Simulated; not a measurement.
A plane-wave DFT run (scalar-relativistic PAW potentials unless the input names others): input and command.

```yaml
crystal:
  lattice:
    - [4.7623030258, 0.0, 0.0]
    - [-2.3811515129, 4.1242754009, 0.0]
    - [0.0, 0.0, 9.1172853554]
  atoms:
    - { symbol: Hg, position: [0.6441467295, 0.6441467295, 0.0] }
    - { symbol: Hg, position: [0.3558532705, 0.0, 0.6666666667] }
    - { symbol: Hg, position: [0.0, 0.3558532705, 0.3333333333] }
    - { symbol: Te, position: [0.5411586061, 0.5411586061, 0.5] }
    - { symbol: Te, position: [0.4588413939, 0.0, 0.1666666667] }
    - { symbol: Te, position: [0.0, 0.4588413939, 0.8333333333] }
basis:
  ecutwfc: 420
kpoints:
  mp_grid: { grid: [12, 12, 4] }
hamiltonian:
  xc: pbesol
scf:
  occupations: { method: gaussian, width: 0.03 }
  max_iter: 2
output:
  forces: true
  eigenvalues: true
  stress: true
```

```bash
dft run input.yaml --threads 1 --pin off --max-ram 2560MiB --backend cpu --events-out ev --progress --plain --runs-dir out
```

Abridged log:
```
Pseudopotentials: kind: paw
Pseudopotential: Hg, paw, valence charge 20, recommended cutoff 420 eV (normal)
Pseudopotential: Te, paw, valence charge 16, recommended cutoff 420 eV (normal)
Functional definition: PBEsol
Crystal: 6 atoms, lattice volume = 179.073 Å³
Basis set: ecut = 420 eV, 3457 PW (Γ), exchange–correlation on 64×64×128 points (8 copies of the dense FFT grid, shifted against one another)
Bands: 65, of which v1, the nominal top of the filled ones, is band 54 counted from 1 (53 counted from 0)
Symmetry: 6 space group operations
Space group: P3221 (ITA 154), of the structure as read, at distance tolerance 5.6e-5 Å
k-points: 69 of 576 (time reversal used)
Initial density: superposition of atomic densities (neutral atoms: chi_scale 0, normalization atom), corrected by the library's trained network
Initial wavefunctions: pseudopotential atomic-orbital guess
Functional: x = pbesol(κ = 0.804, μ = 0.12345679), c = pbesol(β = 0.046)
SCF iter   1: F=—  HF=-61709.009319 eV  |F-HF|=—  |Δ(HF+E_count)|=         —  Δρ=2.49e-3  dr2=1.24e-2  ethr=1.77e-3  ⟨swp⟩=7.2  Hψ=45004  notcnv=0
SCF iter   2: F=—  HF=-61709.005904 eV  |F-HF|=—  |Δ(HF+E_count)|=   3.41e-3  Δρ=1.15e-3  dr2=2.81e-3  ethr=1.15e-5  ⟨swp⟩=5.0  Hψ=24349  notcnv=0
```

Q: What should be changed?

A: The fault is too few SCF iterations (scf.max_iter: not typed → 2, the first being the value of the sound run). Setting it back cures it. The log, from which this was withheld above, says: «Error: did not converge after 2 iterations: dr2 = 2.81e-3 (threshold 1.00e-7), under the density mixer `msr1`, which `scf.mixing.algorithm: auto` chose by the deck's other keys (type `scf.mixing.algorithm: msr1` to keep it); raise `scf.max_iter`, which need not help a stalled SCF, or adjust the mixing (`scf.mixing`) or, under a smearing, its width (`scf.occupations.width` …» The run stopped without converging. A reference run from the same start on usual settings converged with pressure 0.28 GPa, largest force 0.116 eV/Å, gap on the mesh 0.12 eV.

It took 39 s on 1 thread of Intel(R) Xeon(R) 6975P-C (Granite Rapids) (shared host), peak memory 0.74 GiB.